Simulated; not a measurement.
# CaIr$_{2}$: do energies and stresses tell the same story?

Theory: DFT PBE, scalar-relativistic, plane waves, PAW.

Cutoff 420 eV; k points 8×8×8 on the computed 6-atom cell (Γ-centred); Gaussian smearing, width 0.10 eV; no spin polarisation.

Relaxed cell: Fd-3m, a = 7.578 Å, b = 7.578 Å, c = 7.578 Å, α = 90.00°, β = 90.00°, γ = 90.00°, 6 atoms in the primitive cell. Whether it is the stable form of this composition wasn't checked.

Energies at zero smearing and pressures from the stress tensor, at volumes with shape and atoms relaxed:
| V (Å³/atom) | E − E(first) (meV/atom) | P (GPa) |
| --- | --- | --- |
| 15.958 | 0.00 | 28.79 |
| 16.502 | -81.64 | 19.63 |
| 17.046 | -134.72 | 11.93 |
| 17.590 | -163.79 | 5.45 |
| 18.134 | -172.64 | -0.01 |
| 18.678 | -164.48 | -4.60 |
| 19.222 | -142.02 | -8.45 |
| 19.948 | -93.75 | -12.64 |

Task: Check P = −dE/dV between neighbouring volumes, and get the bulk modulus from the pressures alone.

Result: With 1 eV/Å³ = 160.2 GPa:
```
middle V (Å³/atom)  −ΔE/ΔV (GPa) mean P (GPa)
            16.230        24.043        24.213
            16.774        15.633        15.784
            17.318         8.561         8.691
            17.862         2.607         2.721
            18.406        -2.404        -2.301
            18.950        -6.614        -6.523
            19.585       -10.663       -10.546
```

The two differ by 0.17 GPa at most. The mean of two end pressures misses the average over a step by about ΔV² P″/12, up to 0.13 GPa here; with that taken off 0.04 GPa remains. The stress is the derivative of the free energy, not of the energy at zero smearing, and with free energies 0.00 GPa remains. Around V = 18.134 Å³/atom, the two neighbours give B = −V ΔP/ΔV = 18.134 × 10.04 / 1.088 = 167.4 GPa, against B0 = 166.5 GPa from the Birch–Murnaghan fit of the energies.

Spin–orbit coupling is left out, which can shift energies with elements as heavy as these.

Cost: 9 runs of about 1.7 core-minutes in all, on Intel Xeon 6975P-C (Granite Rapids) (shared hosts).